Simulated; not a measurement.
## Electrostatic potentials at the S nuclei in BaS₄O₁₃

Cell: a Materials Project structure (computed, not necessarily an observed phase), taken as it stands.

```cif
data_BaS4O13
_symmetry_space_group_name_H-M 'C2/c'
_symmetry_Int_Tables_number 15
_cell_length_a 9.2854
_cell_length_b 11.8341
_cell_length_c 9.5707
_cell_angle_alpha 90.000
_cell_angle_beta 98.137
_cell_angle_gamma 90.000
loop_
_atom_site_label
_atom_site_type_symbol
_atom_site_symmetry_multiplicity
_atom_site_Wyckoff_symbol
_atom_site_fract_x
_atom_site_fract_y
_atom_site_fract_z
Ba Ba 4 e 0.5000 0.3031 0.7500
S3 S 8 f 0.4037 0.8278 0.6172
S7 S 8 f 0.2432 0.0454 0.5765
O11 O 8 f 0.2851 0.7745 0.6692
O15 O 8 f 0.4978 0.7612 0.5462
O19 O 4 e 0.5000 0.8907 0.7500
O21 O 8 f 0.3599 0.9318 0.5286
O25 O 8 f 0.3433 0.1055 0.6764
O29 O 8 f 0.2113 0.0933 0.4389
O33 O 8 f 0.1289 0.9858 0.6295
```

One atom of each set is listed; the run and its k-mesh use a cell of 36 atoms with edges of 7.52, 7.52, 9.57 Å.

The numbers come from a DFT calculation (r2SCAN, plane waves and PAW, scalar-relativistic, 500 eV cutoff, Γ-centred 3×3×3 k-points, Fermi–Dirac smearing 0.02 eV).

The potential at a nucleus is that of all electrons and the other nuclei. A higher potential binds the core electrons more strongly, so differences between sites of one element are the initial-state part of core-level shifts.

Q: Rank the S sites by the potential at the nucleus, lowest first, and give each against the lowest.
A. S7: 4 O at 1.42–1.83 Å
B. S3: 4 O at 1.42–1.63 Å

A: A (0.00 V), B (0.95 V).

The largest force is 0.4 eV/Å, so the atoms aren't at the calculated equilibrium and relaxing them would move these values.

The run behind this (36 atoms in its input) took 2.7 min on one thread of Arm Neoverse V2. Launch command: `dft run input.yaml --threads 1 --pin off --max-ram 2560MiB --backend cpu --events-out ev --progress --plain --runs-dir out`. The host was shared, and the program was a development build.
